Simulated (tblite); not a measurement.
Settings test, tblite on CaC₂

Simulated with tblite 0.8.0. This is a test of settings. The cell began as a database structure and was relaxed with r2SCAN in plane waves (unnamed code). All runs are without spin polarisation.

It is tetragonal, I4/mmm (No. 139); conventional cell a = 3.867 Å, c = 6.393 Å, 15.93 Å³ an atom. Ca has 10 C at 2.57–2.80 Å; C has 1 C at 1.25 Å and 5 Ca at 2.57–2.80 Å.

The base run uses GFN1-xTB on a cluster of 108 atoms.

```python
import json
from ase import Atoms
from ase.build import make_supercell
from ase.units import Bohr, GPa, Hartree
from tblite.interface import Calculator

atoms = Atoms(['Ca', 'C', 'C'],
              cell=[[-1.93325441, 1.93325441, 3.19642623], [1.93325441, -1.93325441, 3.19642623], [1.93325441, 1.93325441, -3.19642623]],
              scaled_positions=[[0.0, 0.0, 0.0], [0.597911781, 0.597911781, 0.0], [0.402088219, 0.402088219, 0.0]],
              pbc=True)
cluster = make_supercell(atoms, [[0, 3, 3], [3, 0, 3], [2, 2, 0]])
calc = Calculator('GFN1-xTB', cluster.numbers, cluster.positions / Bohr, lattice=cluster.cell[:] / Bohr, periodic=cluster.pbc)
calc.set('temperature', 0.02 / Hartree)
calc.set('max-iter', 150)
res = calc.singlepoint()
levels = res.get('orbital-energies') * Hartree
nv = round(res.get('orbital-occupations').sum() / 2)
cells = len(cluster) // len(atoms)
out = {'energy_per_cell': res.get('energy') * Hartree / cells, 'homo': levels[nv - 1], 'lumo': levels[nv],
       'stress': (-res.get('virial') * Hartree / cluster.get_volume() / GPa).tolist(), 'charges': res.get('charges')[:len(atoms)].tolist(), 'electrons': 2 * nv / cells}
json.dump(out, open('results.json', 'w'))
for key, value in out.items():
    print(key, value)
```

Command: `python run.py`. It took 6.4 s on 1 thread of Arm Neoverse V2, with other jobs on the host, peak memory 0.15 GiB.

It converged with a gap of 0.88 eV and a pressure of -3.84 GPa (positive in compression). xTB was fitted to molecules, so gaps, charges and pressures of solids can be far off.

Each further run moved one setting: temperature (electronic temperature in eV); accuracy (scale of the thresholds); charge (charge of the whole cluster); cluster (size of the cluster in conventional cells). Changes are from the base run, which isn't itself converged in every setting; energies of another Hamiltonian, functional, basis or charge aren't compared, and those at a high electronic temperature are mostly its entropy term.

```json
{"setting": "temperature = 0.1", "how it ended": "converged", "gap change (eV)": "0.00", "energy change (meV/atom)": "-0.2", "pressure change (GPa)": "-0.02", "time (s)": "6.5"}
{"setting": "accuracy = 0.01", "how it ended": "converged", "gap change (eV)": "0.00", "energy change (meV/atom)": "0.0", "pressure change (GPa)": "0.00", "time (s)": "6.9"}
{"setting": "accuracy = 10.0", "how it ended": "converged", "gap change (eV)": "0.00", "energy change (meV/atom)": "0.0", "pressure change (GPa)": "0.00", "time (s)": "6.3"}
{"setting": "charge = -2.0 (poor on purpose)", "how it ended": "converged", "gap change (eV)": "–", "energy change (meV/atom)": "–", "pressure change (GPa)": "–", "time (s)": "6.5"}
{"setting": "cluster = 1x1x1 (poor on purpose)", "how it ended": "converged", "gap change (eV)": "-0.28", "energy change (meV/atom)": "1235.3", "pressure change (GPa)": "10.58", "time (s)": "0.75"}
```

temperature = 0.1 changes nothing that matters here. accuracy = 0.01 changes nothing that matters here. accuracy = 10.0 changes nothing that matters here.
